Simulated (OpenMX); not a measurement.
# Hf (Im-3m) in OpenMX: notebook

The runs below take Hf through band structure, density of states, with PBE+D3, PBE+D2+U, LDA.

All numbers are computed with OpenMX 3.8.5; they aren't measurements. Logs are shortened: lines on timing, memory, paths and dates and some standing lists are left out, and cuts for length are marked.

## (1) The crystal as given

The structure is cubic, space group Im-3m (No. 229). Conventional cell: a = 3.610 Å, b = 3.610 Å, c = 3.610 Å, α = 90.00°, β = 90.00°, γ = 90.00°. Hf (site symmetry m-3m) is surrounded by 8 Hf at 3.13 Å.

This isn't the form of Hf at room conditions, which is hcp.

## (2) Band structure, PBE+D3 (cell strained at random at fixed volume)

File run.py:

```python
from ase.io import read
from ase.calculators.openmx import OpenMX
from ase.calculators.mixing import SumCalculator
from dftd3.ase import DFTD3

atoms = read('Hf.cif')

def calculator():
    omx = OpenMX(
        label='Hf',
        command='openmx',
        nohup=True,
        xc='GGA-PBE',
        kpts=(11, 11, 11),
        system_currentdirectory='./',
        data_path='./DFT_DATA13',
        level_of_fileout=0,
        definition_of_atomic_species=[['Hf', 'Hf7.0-s2p1d1', 'Hf_PBE13']],
        atoms_speciesandcoordinates_unit='Ang',
        atoms_speciesandcoordinates=[['1', 'Hf', '0', '0', '0', 6.0, 6.0]],
        scf_spinpolarization='off',
        scf_electronictemperature=580.226,
        scf_energycutoff=400.0,
        scf_maxiter=100,
        scf_eigenvaluesolver='band',
        scf_mixing_type='rmm-diisk',
        scf_init_mixing_weight=0.05,
        scf_min_mixing_weight=0.001,
        scf_max_mixing_weight=0.3,
        scf_mixing_history=25,
        scf_mixing_startpulay=8,
        scf_criterion=1e-08,
        band_dispersion=True,
        band_nkpath=7,
        band_kpath=[['11', '0.000000', '-0.500000', '0.000000', '0.000000', '0.000000', '0.000000', 'X', 'G'], ['11', '0.000000', '0.000000', '0.000000', '-0.500000', '0.500000', '0.000000', 'G', 'Y'], ['11', '-0.500000', '0.000000', '0.000000', '0.000000', '0.000000', '0.000000', 'L', 'G'], ['11', '0.000000', '0.000000', '0.000000', '0.500000', '0.000000', '-0.500000', 'G', 'Z'], ['15', '0.500000', '-0.500000', '-0.500000', '0.000000', '0.000000', '0.000000', 'N', 'G'], ['11', '0.000000', '0.000000', '0.000000', '0.000000', '0.500000', '-0.500000', 'G', 'M'], ['11', '0.000000', '0.000000', '-0.500000', '0.000000', '0.000000', '0.000000', 'R', 'G']],
    )
    return SumCalculator([omx, DFTD3(method='pbe', damping='d3zero')])

atoms.calc = calculator()
print('forces_eV_A', atoms.get_forces().round(6).tolist())
print('energy_eV', round(atoms.get_potential_energy(), 6))
print('dispersion_eV', round(atoms.calc.mixer.calcs[1].get_potential_energy(atoms), 6))
```

File Hf.cif:

```cif
data_Hf
_cell_length_a 3.09711823
_cell_length_b 3.15621043
_cell_length_c 3.12009065
_cell_angle_alpha 108.51273199
_cell_angle_beta 108.39463067
_cell_angle_gamma 111.30139192
_space_group_name_H-M_alt 'P1'
_space_group_name_Hall 'P 1'
_space_group_IT_number 1
loop_
_space_group_symop_operation_xyz
'x,y,z'
loop_
_atom_site_label
_atom_site_type_symbol
_atom_site_symmetry_multiplicity
_atom_site_Wyckoff_symbol
_atom_site_fract_x
_atom_site_fract_y
_atom_site_fract_z
_atom_site_occupancy
Hf1 Hf 1 a 0.0064650000 0.0376180000 0.0604910000 1
```

Potentials or basis: OpenMX 2013 PBE set, Hf7.0-s2p1d1, grid cutoff 400 Ry.

Launch:

```console
python run.py > run.log
```

Log:

```text
Required cutoff energy (Ryd) for 3D-grids = 400.0000
      Used cutoff energy (Ryd) for 3D-grids = 391.9913, 377.9702, 424.2309
  Num. of grids of a-, b-, and c-axes = 30, 30, 32

  Num.Grid1.    30
  Num.Grid2.    30
  Num.Grid3.    32

  Cell_Volume =    158.740599104667 (Bohr^3)
  GridVol     =      0.005511826358 (Bohr^3)
  Cell vectors (bohr) of the grid cell (gtv)
    gtv_a =  0.195090160298,  0.000000000000,  0.000000000000
    gtv_b = -0.072223359451,  0.185230041680,  0.000000000000
    gtv_c = -0.058143098742, -0.085463921653,  0.152527705544
    |gtv_a| =  0.195090160298
    |gtv_b| =  0.198812429166
    |gtv_c| =  0.184253637126

***********************************************************

***********************************************************
                  SCF history at MD= 1
***********************************************************

   SCF=   1  NormRD=  1.000000000000  Uele= -13.413130400919
   SCF=   2  NormRD=  0.149140360918  Uele= -13.416413357130
   SCF=   3  NormRD=  0.141590790837  Uele= -13.419387526444
   SCF=   4  NormRD=  0.099563270148  Uele= -13.435938407629
   SCF=   5  NormRD=  0.070043998402  Uele= -13.447565612261
   SCF=   6  NormRD=  0.049293761274  Uele= -13.455735310743
   SCF=   7  NormRD=  0.034699424855  Uele= -13.461476278390
   SCF=   8  NormRD=  0.024430634158  Uele= -13.465510823573
   SCF=   9  NormRD=  0.000214927236  Uele= -13.475072095069
   SCF=  10  NormRD=  0.000031186465  Uele= -13.475055075534
   SCF=  11  NormRD=  0.000001118907  Uele= -13.475052471849
   SCF=  12  NormRD=  0.000000233118  Uele= -13.475052523734
   SCF=  13  NormRD=  0.000000022042  Uele= -13.475052520693

***********************************************************
        Total energy (Hartree) at MD = 1
***********************************************************

  Uele.        -13.475052520693

  Ukin.         15.055366067697
  UH0.        -521.002531840201
  UH1.           0.000416263200
  Una.         -17.931565858244
  Unl.          -1.600857477137
  Uxc0.         -5.863884532277
  Uxc1.         -5.863884532277
  Ucore.       483.468716517427
  Uhub.          0.000000000000
  Ucs.           0.000000000000
  Uzs.           0.000000000000
  Uzo.           0.000000000000
  Uef.           0.000000000000
  UvdW           0.000000000000
  Utot.        -53.738225391812

  Note:
[... 19 lines left out ...]
  (see also PRB 72, 045121(2005) for the energy contributions)

  Chemical potential (Hartree)      -0.163667209576

***********************************************************
           Eigenvalues (Hartree) of SCF KS-eq.
***********************************************************

   Chemical Potential (Hatree) =  -0.16366720957644
   Number of States            =  12.00000000000004
   Eigenvalues
              Up-spin           Down-spin

   kloop=0
   k1=  -0.45454 k2=  -0.45455 k3=  -0.45454

    1   -2.42989685137885  -2.42989685137885
    2   -1.28308640310379  -1.28308640310379
    3   -1.28155528710013  -1.28155528710013
    4   -1.27860345961542  -1.27860345961542
    5   -0.26255139725725  -0.26255139725725
    6   -0.25900637577332  -0.25900637577332
    7   -0.02526391688394  -0.02526391688394
    8    0.04532733543266   0.04532733543266
    9    0.05586227166637   0.05586227166637
   10    0.27835377149242   0.27835377149242

   kloop=1
   k1=  -0.45454 k2=  -0.45455 k3=  -0.36363

    1   -2.43023758367132  -2.43023758367132
    2   -1.28465977983562  -1.28465977983562
    3   -1.28012591463619  -1.28012591463619
    4   -1.27518052396196  -1.27518052396196
    5   -0.24600512935971  -0.24600512935971
    6   -0.23786827978587  -0.23786827978587
    7   -0.11274018320285  -0.11274018320285
    8   -0.01018640361230  -0.01018640361230
    9    0.05301107941047   0.05301107941047
   10    0.19925884013936   0.19925884013936

   [... 663 further k-points ...]

   kloop=665
   k1=   0.00000 k2=  -0.00000 k3=   0.00000

    1   -2.43350681063113  -2.43350681063113
    2   -1.26402627341852  -1.26402627341852
    3   -1.26343368356471  -1.26343368356471
    4   -1.26269004629589  -1.26269004629589
    5   -0.43368439461220  -0.43368439461220
    6   -0.13364466766359  -0.13364466766359
    7   -0.11982542309979  -0.11982542309979
    8   -0.11566804087751  -0.11566804087751
    9   -0.03407028621926  -0.03407028621926
   10   -0.01501217630536  -0.01501217630536

***********************************************************
                   Mulliken populations
***********************************************************

  Total spin moment (muB)   0.000000000

                    Up spin      Down spin     Sum           Diff
      1   Hf      6.000000000  6.000000000  12.000000000   0.000000000

 Sum of MulP: up   =     6.00000 down          =     6.00000
              total=    12.00000 ideal(neutral)=    12.00000

  Decomposed Mulliken populations

    1   Hf          Up spin      Down spin     Sum           Diff
            multiple
  s           0    1.000344747  1.000344747   2.000689493   0.000000000
   sum over m      1.000344747  1.000344747   2.000689493   0.000000000
  s           1    0.529697715  0.529697715   1.059395430   0.000000000
   sum over m      0.529697715  0.529697715   1.059395430   0.000000000
   sum over m+mul  1.530042461  1.530042461   3.060084923   0.000000000
  px          0    0.998676223  0.998676223   1.997352446   0.000000000
  py          0    0.998892989  0.998892989   1.997785979   0.000000000
  pz          0    0.998792370  0.998792370   1.997584740   0.000000000
   sum over m      2.996361582  2.996361582   5.992723164   0.000000000
   sum over m+mul  2.996361582  2.996361582   5.992723164   0.000000000
  d3z^2-r^2   0    0.297067785  0.297067785   0.594135569   0.000000000
  dx^2-y^2    0    0.297353514  0.297353514   0.594707027   0.000000000
  dxy         0    0.294233463  0.294233463   0.588466926   0.000000000
  dxz         0    0.291135331  0.291135331   0.582270662   0.000000000
  dyz         0    0.293805864  0.293805864   0.587611728   0.000000000
   sum over m      1.473595956  1.473595956   2.947191913   0.000000000
   sum over m+mul  1.473595956  1.473595956   2.947191913   0.000000000

***********************************************************
       xyz-coordinates (Ang) and forces (Hartree/Bohr)
***********************************************************

<coordinates.forces
  1
    1    Hf    -0.08267   0.02308   0.15624   0.000000000000  0.000000000000 -0.000000000000
coordinates.forces>

***********************************************************
       Fractional coordinates of the final structure
***********************************************************

     1     Hf     0.00646500000000   0.03761800000000   0.06049100000000
```

run.log:

```text
forces_eV_A [[-0.0, -0.0, -0.0]]
energy_eV -1462.656964
dispersion_eV -0.365368
```

It took 21 s on 1 thread of Arm Neoverse N1, shared host; peak memory 0.25 GiB.

The run converged, but some of its settings lie outside the range that counts as converged, so its numbers aren't taken as properties of the crystal.

Results:

```
Free energy                : -1462.6732 eV
Band gap along the path    : none (metal or under the smearing width)
Dispersion energy per atom : -0.365 eV
```

Caveat: spin-orbit coupling is left out, which moves the levels of the heavy elements; the basis of atomic orbitals isn't converged, which shifts pressures, moduli and gaps.

(Continued in part 2 of 2.)
